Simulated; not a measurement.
## SiO2: the effect of functional

The system is SiO2.

```
CELL_PARAMETERS angstrom
5.06907 0.00000 0.00000
-2.53454 4.38995 0.00000
0.00000 0.00000 8.55849
ATOMIC_POSITIONS crystal
Si 0.33333 0.66667 0.43713
Si 0.33333 0.66667 0.06287
Si 0.66667 0.33333 0.56287
Si 0.66667 0.33333 0.93713
O 0.42126 0.00000 0.00000
O 0.33333 0.66667 0.25000
O 0.66667 0.33333 0.75000
O 0.00000 0.57874 0.50000
O 0.57874 0.57874 0.00000
O 0.57874 0.00000 0.50000
O 0.42126 0.42126 0.50000
O 0.00000 0.42126 0.00000
```

The cell comes from a database or a generator and needn't be the stable form of this composition.

Alike in all runs:

* Program: an electronic-structure code
* Task: band structure
* Potentials or basis: all-electron LAPW, scalar-relativistic
* Cutoff: 518 eV (chosen from the basis error)
* Basis error allowed: 0.002 eV/atom
* k mesh: 6 × 6 × 3
* Occupations: fermi-dirac, width 0.05 eV
* Spin: no spin polarisation

| functional | gap on the mesh (eV) | pressure (GPa) | largest force (eV/Å) |
| --- | --- | --- | --- |
| LDA | 5.41 | -1.3 | 0.05 |
| PBEsol | ? | ? | ? |
| r2SCAN | 6.21 | 0.1 | 0.03 |

Question: What does the run with functional PBEsol give?

Answer: gap on the mesh 5.63 eV; pressure 2.0 GPa; largest force 0.14 eV/Å.

A k mesh can miss the band edges.

Runs at the PBE level aren't shown here.

Wall times with 12 atoms in the input: PBEsol band structure, 32 s; r2SCAN band structure, 33 s; LDA band structure, 34 s. They ran on 8 threads of AMD EPYC 9R45 (Zen 5). The times give a sense of scale, and aren't a controlled comparison. The hosts were shared with other jobs. The program was a development build.
